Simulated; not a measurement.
The system is GdPd3.

```
Gd Pd
1.0
     4.08000    0.00000    0.00000
     0.00000    4.08000    0.00000
     0.00000    0.00000    4.08000
Gd Pd
1 3
Direct
  0.00000 0.00000 0.00000
  0.50000 0.50000 0.00000
  0.50000 0.00000 0.50000
  0.00000 0.50000 0.50000
```

Program: an electronic-structure code. Alike in all runs: task single point; level PBEsol; potentials or basis built-in PAW; cell as given; k mesh 6 × 6 × 6; cutoff (eV) 420; smearing fermi-dirac 0.05 eV.

**Question.** Order these runs on this cell by their pressure, lowest first.
A. spin collinear, ferromagnetic start; fixed moment (μB) 5.2
B. spin collinear, program default start; fixed moment (μB) 0.0
C. spin collinear, ferromagnetic start; fixed moment (μB) 10.5
D. spin collinear, ferromagnetic start; fixed moment (μB) 1.8
E. spin collinear, ferromagnetic start; fixed moment (μB) 14.0

**Answer.** B (-2.8 GPa), D (-1.2 GPa), A (2.7 GPa), C (9.0 GPa), E (22.9 GPa).

Caveats: the total moment is fixed, so each spin has its own Fermi level; the PAW data sets come from PBE, with cores solved anew for the run's functional, which leaves a small shift of forces and pressure; the thresholds are loose for stress.

Cost: 5 timed runs behind this (PBEsol single point; inputs of 4 atoms) needed 4.1 to 8.9 s of wall time each (median 4.7 s), on 2 threads of Intel Xeon Platinum 8488C (Sapphire Rapids). The hosts were shared, so the times are rough. The program was a development build.
